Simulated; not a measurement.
## NaTl (Fd-3m)

Computed with DFT PBEsol, scalar-relativistic, plane waves, PAW.

Plane waves to 420 eV, a k mesh through Γ of 10×10×10 on the computed 4-atom cell and Gaussian smearing (0.10 eV); no spin polarisation.

The structure is relaxed at this level of theory with its symmetry kept.

Space group Fd-3m:1 (No. 227). a = 7.476 Å, b = 7.476 Å, c = 7.476 Å, α = 90.00°, β = 90.00°, γ = 90.00°
```csv
atom,site,symmetry,x,y,z
Na,8a,-43m,0.5000,0.0000,0.5000
Tl,8b,-43m,0.0000,0.0000,0.5000
```

```
Space group                                                       : Fd-3m (No. 227)
Volume per atom                                                   : 26.11 Å³
Formation energy from the elements' standard states (uncorrected) : -0.132 eV/atom
Kohn–Sham band gap                                                : none (metal)
Density of states at the Fermi level                              : 1.19 states/eV per cell
Löwdin character within 0.5 eV of the Fermi level                 : Tl 6p 70 %, Tl 6s 14 %, Na 3s 12 %
Bulk modulus                                                      : 23.0 GPa
Its pressure derivative                                           : 5.4
Bader charges (e)                                                 : Na (2 in the cell) 0.74, Tl (2 in the cell) -0.74
```

Spin-orbit coupling is left out, which matters for the bands of heavy elements.

Cost: 8 of the runs behind this took 1.1 to 51 s of wall time each (median 8.1 s), on 1 to 4 threads of Arm Neoverse V1 or Arm Neoverse V2 (where recorded). Among them: PBEsol single point (5 runs), 7.8 to 51 s each on one thread; PBEsol cell relaxation, 18 s on one thread. This isn't a like-for-like benchmark. Some hosts were shared, so the times are rough. The program was a development build.
